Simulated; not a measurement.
**Phenol (C6H6O): one species, many methods**

Aim: compute phenol (C6H6O) with functionals from several rungs and with coupled cluster, and see how far each lands from CCSD(T) at the basis-set limit for the atomisation energy.

Method: functionals in def2-TZVPP, the program's frozen cores in correlated methods; program: unnamed code, Gaussian basis.

Levels to be run: LDA (SPW92), PBE-D4, revPBE-D4, BLYP-D4, r2SCAN-D4, B97M-V, PBE0-D4, B3LYP-D4, r2SCANh-D4, r2SCAN0-D4, HSE06-D4, BHLYP-D4, CAM-B3LYP-D4, LC-ωPBE, ωB97X-V, ωB97M-V, B2PLYP, PBE-QIDH; CCSD(T)/def2-SVP; CCSD(T)/def2-TZVPP; MP2/def2-QZVPP; extrapolation to the limit; RPA on PBE.

## 1. The relaxed structure

An earlier PBE0-D4 in a triple-zeta def2 set relaxation fixed the geometry.

SMILES `Oc1ccccc1`, 13 atoms, charge 0, spin multiplicity 1.

Atoms are counted from 1 here; the program's logs count them from 0.

Bond lengths: O1–C2 1.357 Å, O1–H8 0.961 Å, C2–C3 1.390 Å, C2–C7 1.390 Å, C3–C4 1.384 Å, C3–H9 1.083 Å, C4–C5 1.389 Å, C4–H10 1.084 Å, C5–C6 1.386 Å, C5–H11 1.083 Å, C6–C7 1.387 Å, C6–H12 1.084 Å, C7–H13 1.086 Å. Angles: C2–O1–H8 109.2°, O1–C2–C3 117.6°, O1–C2–C7 122.4°, C3–C2–C7 120.0°, C2–C3–C4 119.6°, C2–C3–H9 118.9°, C4–C3–H9 121.4°, C3–C4–C5 120.8°, C3–C4–H10 119.2°, C5–C4–H10 120.0°, C4–C5–C6 119.2°, C4–C5–H11 120.4°, C6–C5–H11 120.4°, C5–C6–C7 120.5°, C5–C6–H12 120.1°, C7–C6–H12 119.3°, C2–C7–C6 119.8°, C2–C7–H13 119.9° and more.

## 2. LDA

This LDA is Slater exchange with PW92 correlation.

The input, in.yaml:

```yaml
crystal:
  periodic: [false, false, false]
  atoms:
    - {symbol: O, position_ang: [0.043114, -2.135355, 1.276348]}
    - {symbol: C, position_ang: [0.028017, -0.971778, 0.579054]}
    - {symbol: C, position_ang: [1.234114, -0.518146, 0.058410]}
    - {symbol: C, position_ang: [1.267485, 0.664132, -0.660110]}
    - {symbol: C, position_ang: [0.110341, 1.403222, -0.867457]}
    - {symbol: C, position_ang: [-1.088380, 0.944222, -0.345075]}
    - {symbol: C, position_ang: [-1.135247, -0.238802, 0.376658]}
    - {symbol: H, position_ang: [-0.847029, -2.334547, 1.579076]}
    - {symbol: H, position_ang: [2.130567, -1.102662, 0.226229]}
    - {symbol: H, position_ang: [2.211675, 1.012222, -1.063539]}
    - {symbol: H, position_ang: [0.143890, 2.327623, -1.430823]}
    - {symbol: H, position_ang: [-2.000831, 1.509337, -0.497936]}
    - {symbol: H, position_ang: [-2.077417, -0.594369, 0.784065]}
basis:
  gaussian: {orbitals: def2-TZVPP}
hamiltonian: {xc: lda}
output: {orbitals: {seedname: orbitals}}
```

Launch:

```bash
$ dft run in.yaml --threads 2 --pin off --events-out ev --progress --plain --max-ram 32768MiB --backend cuda --devices 0, --max-vram 18GiB
```

After this run come: PBE-D4 (GGA); revPBE-D4 (GGA); BLYP-D4 (GGA); r2SCAN-D4 (meta-GGA); B97M-V (meta-GGA); B3LYP-D4 (hybrid); r2SCANh-D4 (hybrid); r2SCAN0-D4 (hybrid); HSE06-D4 (hybrid); BHLYP-D4 (hybrid); CAM-B3LYP-D4 (range-separated); LC-ωPBE (range-separated); ωB97X-V (range-separated); ωB97M-V (range-separated); B2PLYP (double hybrid); PBE-QIDH (double hybrid); CCSD(T) in def2-SVP; CCSD(T) in def2-TZVPP; MP2 in def2-QZVPP; RPA on PBE orbitals.

Before running them: what should the planned runs give, taken together? Wanted: atomisation energy, CCSD(T)/CBS; farthest beyond LDA; mean size of error, GGA; mean size of error, meta-GGA; mean size of error, hybrid; mean size of error, range-separated; mean size of error, double hybrid; gap, smallest and largest; T1 diagnostic.

The runs gave:

```
                               quantity                                      value
        atomisation energy, CCSD(T)/CBS                              6140.4 kJ/mol
 functionals within 30.7 kJ/mol (0.5 %)      B3LYP-D4, r2SCANh-D4, ωB97X-V, B2PLYP
                    farthest beyond LDA                     PBE-D4 (+260.1 kJ/mol)
                mean size of error, GGA                               131.8 kJ/mol
           mean size of error, meta-GGA                                58.4 kJ/mol
             mean size of error, hybrid                                87.3 kJ/mol
    mean size of error, range-separated                                32.8 kJ/mol
      mean size of error, double hybrid                                33.7 kJ/mol
              gap, smallest and largest  4.30 eV (LDA (SPW92)), 10.85 eV (LC-ωPBE)
                          T1 diagnostic                                     0.0113
triples share of the correlation energy                                      4.8 %
```

In words: LDA overbinds by 1026.6 kJ/mol (17 %). PBE-D4 is off by +260.1 kJ/mol. Double hybrids carry the basis error of their MP2 part in triple zeta, and no dispersion term here, so their miss is partly the set-up's. By mean error the best rung here is range-separated (32.8 kJ/mol) and the worst beyond LDA is GGA (131.8 kJ/mol). The gap between the best rungs is small, so their order is not settled. The reference freezes the cores and leaves out relativity and excitations past (T), so misses under about 30.7 kJ/mol can't be ranked. Hartree-Fock recovers 73 % of the binding; the rest is correlation. CCSD(T) in def2-SVP is off by -229.7 kJ/mol, worse than the median functional, from the basis alone. The gap grows from 4.3 to 10.9 eV across the functionals, mostly with the share of exact exchange. Against the measured enthalpy of formation, CCSD(T)/CBS is off by +26.6 kJ/mol and PBE-D4 by -233.5 kJ/mol. Left out at every level are anharmonicity, which would lower the calculated values a little, and the spin-orbit lowering of the O, C atoms, which would raise them a little; core-valence correlation, missing in the reference, would lower it. The restricted reference is unstable towards a spin-broken one.

**Sources of the measured values.**

Phenol, $\mathrm{C_6H_5OH}$, is a planar molecule in which a hydroxyl group is bound to a benzene ring, its oxygen lone pair partly conjugated with the ring, and its infrared bands divide into O–H, C–O, C–H and ring motions.

The O–H stretch of the monomer lies at $3657\ \mathrm{cm^{-1}}$ in a supersonic jet, a value quoted from earlier work [2]. It is found at $3655\ \mathrm{cm^{-1}}$ both in solid neon at 4 K [2] and in the vapour at 298 K and 100 mTorr, by transmission FTIR [1]. For the isolated cold molecule the jet value is the better reference, since it is free of the matrix shift and of most thermal broadening. A harmonic calculation should lie above it by some 4 to 5 %, because the O–H stretch is strongly anharmonic.

The same vapour spectrum gives the C–O stretch at $1261\ \mathrm{cm^{-1}}$ and ring stretching and torsional modes at 1471, 1502 and $1610\ \mathrm{cm^{-1}}$ [1]. The highest of four aromatic C–H stretching bands is at $3091\ \mathrm{cm^{-1}}$ [1].

A band at $1344\ \mathrm{cm^{-1}}$ is assigned to the O–H bend, and bands at 1130 and $1182\ \mathrm{cm^{-1}}$ to in-plane C–H deformation [1]. These labels are less secure than the others: O–H bending mixes with ring and C–H motion, and the usual assignment puts its larger share in the band near $1180\ \mathrm{cm^{-1}}$. The $1130\ \mathrm{cm^{-1}}$ position is also unusual, as the nearest C–H deformation is normally placed somewhat higher. Computed modes in this region are better matched by their displacements and intensities than by name.

Sources

[1] "Heterogeneous Reactions of Phenol on Different Components of Mineral Dust Aerosol: Formation of Oxidized Organic and Nitro-Phenolic Compounds" (2024, doi:10.1021/acsestair.3c00042)
[2] "Self-Association and Microhydration of Phenol: Identification of Large-Amplitude Hydrogen Bond Librational Modes" (2024, doi:10.3390/molecules29133012)

From CRC Handbook of Chemistry and Physics, for the gas of C6H6O at 298.15 K: enthalpy of formation -96.4 kJ/mol.

Cost: 23 of the runs behind this (inputs of 13 atoms) took 2.7 to 74 s of wall time each (median 6.5 s), on one NVIDIA H100 GPU, with 2 threads of AMD EPYC 7R13. Of these: CCSD(T)/def2-SVP single point, 2.7 s; BLYP-D4/def2-TZVPP single point, 6 s; LC-wPBE/def2-TZVPP single point, 6.5 s; MP2/def2-QZVPP single point, 6.5 s; B97M-V/def2-TZVPP single point, 9 s; PBE0-D4/def2-TZVP vibrational analysis, 74 s. Each time covers all that its run computed. The hosts and some GPUs were shared with other jobs. The program was a development build.
